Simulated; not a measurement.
Geometry optimisation: input, command and trajectory.

```yaml
crystal:
  lattice:
    - [5.8419508515, 0.0, 0.0]
    - [0.0, 3.5825237589, 0.0]
    - [0.0, 0.0, 6.3272878224]
  atoms:
    - { symbol: Pd, position: [0.9966277407, 0.75, 0.1897676996] }
    - { symbol: Pd, position: [0.0033722593, 0.25, 0.8102323004] }
    - { symbol: Pd, position: [0.5033722593, 0.25, 0.6897676996] }
    - { symbol: Pd, position: [0.4966277407, 0.75, 0.3102323004] }
    - { symbol: Ge, position: [0.8146506721, 0.75, 0.5787519783] }
    - { symbol: Ge, position: [0.1853493279, 0.25, 0.4212480217] }
    - { symbol: Ge, position: [0.6853493279, 0.25, 0.0787519783] }
    - { symbol: Ge, position: [0.3146506721, 0.75, 0.9212480217] }
basis:
  ecutwfc: 420
kpoints:
  mp_grid: { grid: [6, 10, 6] }
hamiltonian:
  xc: pbe
scf:
  occupations: { method: gaussian, width: 0.1 }
output:
  forces: true
  stress: true
  eigenvalues: true
relax:
  adjacent_minimum: "off"
  f_tol: 0.01
  max_steps: 60
  cell: { stress_tol: 0.1 }
```

```bash
dft run input.yaml --threads 2 --pin off --max-ram 5120MiB --backend cpu --events-out ev --progress --plain --runs-dir out
```

Level of theory: DFT PBE, scalar-relativistic, plane waves, PAW.

Of 5 frames 4 are shown, positions in Å and forces in eV/Å; the SCF threshold varies from step to step. Steps run on the plane waves of an earlier cell, with a Pulay correction in the pressure. The basis is chosen afresh for the last frame, the zero of the energies, and at times for earlier ones too; energy and pressure step there, also at an unchanged geometry.

```xyz
8
Lattice="5.8420 0.0000 0.0000 0.0000 3.5825 0.0000 0.0000 0.0000 6.3273" Properties=species:S:1:pos:R:3:forces:R:3 pbc="T T T" step=1 free_energy_over_end_meV_per_atom=0.19 pressure_GPa=0.24
Pd    5.8223    2.6869    1.2007   -0.0087    0.0000    0.0137
Pd    0.0197    0.8956    5.1266    0.0087    0.0000   -0.0137
Pd    2.9407    0.8956    4.3644    0.0087    0.0000    0.0137
Pd    2.9013    2.6869    1.9629   -0.0087    0.0000   -0.0137
Ge    4.7591    2.6869    3.6619   -0.0053    0.0000   -0.0137
Ge    1.0828    0.8956    2.6654    0.0053    0.0000    0.0137
Ge    4.0038    0.8956    0.4983    0.0053    0.0000   -0.0137
Ge    1.8382    2.6869    5.8290   -0.0053    0.0000    0.0137
8
Lattice="5.8640 0.0000 0.0000 0.0000 3.5751 0.0000 0.0000 0.0000 6.3359" Properties=species:S:1:pos:R:3:forces:R:3 pbc="T T T" step=2 free_energy_over_end_meV_per_atom=0.08 pressure_GPa=-0.12
Pd    5.8456    2.6813    1.2068   -0.0086    0.0000   -0.0034
Pd    0.0184    0.8938    5.1291    0.0086    0.0000    0.0034
Pd    2.9503    0.8938    4.3747    0.0086    0.0000   -0.0034
Pd    2.9136    2.6813    1.9611   -0.0086    0.0000    0.0034
Ge    4.7719    2.6813    3.6624    0.0052    0.0000   -0.0059
Ge    1.0921    0.8938    2.6734   -0.0052    0.0000    0.0059
Ge    4.0240    0.8938    0.4945   -0.0052    0.0000   -0.0059
Ge    1.8399    2.6813    5.8414    0.0052    0.0000    0.0059
8
Lattice="5.8733 0.0000 0.0000 0.0000 3.5646 0.0000 0.0000 0.0000 6.3400" Properties=species:S:1:pos:R:3:forces:R:3 pbc="T T T" step=3 free_energy_over_end_meV_per_atom=0.03 pressure_GPa=-0.06
Pd    5.8544    2.6735    1.2074   -0.0063    0.0000    0.0001
Pd    0.0189    0.8912    5.1326    0.0063    0.0000   -0.0001
Pd    2.9555    0.8912    4.3774    0.0063    0.0000    0.0001
Pd    2.9178    2.6735    1.9626   -0.0063    0.0000   -0.0001
Ge    4.7796    2.6735    3.6610    0.0037    0.0000   -0.0012
Ge    1.0937    0.8912    2.6790   -0.0037    0.0000    0.0012
Ge    4.0303    0.8912    0.4910   -0.0037    0.0000   -0.0012
Ge    1.8429    2.6735    5.8490    0.0037    0.0000    0.0012
8
Lattice="5.8753 0.0000 0.0000 0.0000 3.5573 0.0000 0.0000 0.0000 6.3457" Properties=species:S:1:pos:R:3:forces:R:3 pbc="T T T" step=5 free_energy_over_end_meV_per_atom=0.00 pressure_GPa=0.01
Pd    5.8557    2.6680    1.2084   -0.0034    0.0000   -0.0011
Pd    0.0196    0.8893    5.1373    0.0034    0.0000    0.0011
Pd    2.9572    0.8893    4.3812    0.0034    0.0000   -0.0011
Pd    2.9181    2.6680    1.9645   -0.0034    0.0000    0.0011
Ge    4.7820    2.6680    3.6614   -0.0009    0.0000    0.0013
Ge    1.0933    0.8893    2.6843    0.0009    0.0000   -0.0013
Ge    4.0309    0.8893    0.4886    0.0009    0.0000    0.0013
Ge    1.8443    2.6680    5.8571   -0.0009    0.0000   -0.0013
```

The run took 84 s on 2 threads of Intel(R) Xeon(R) Platinum 8488C (Sapphire Rapids), with other jobs on the host, peak memory 1 GiB.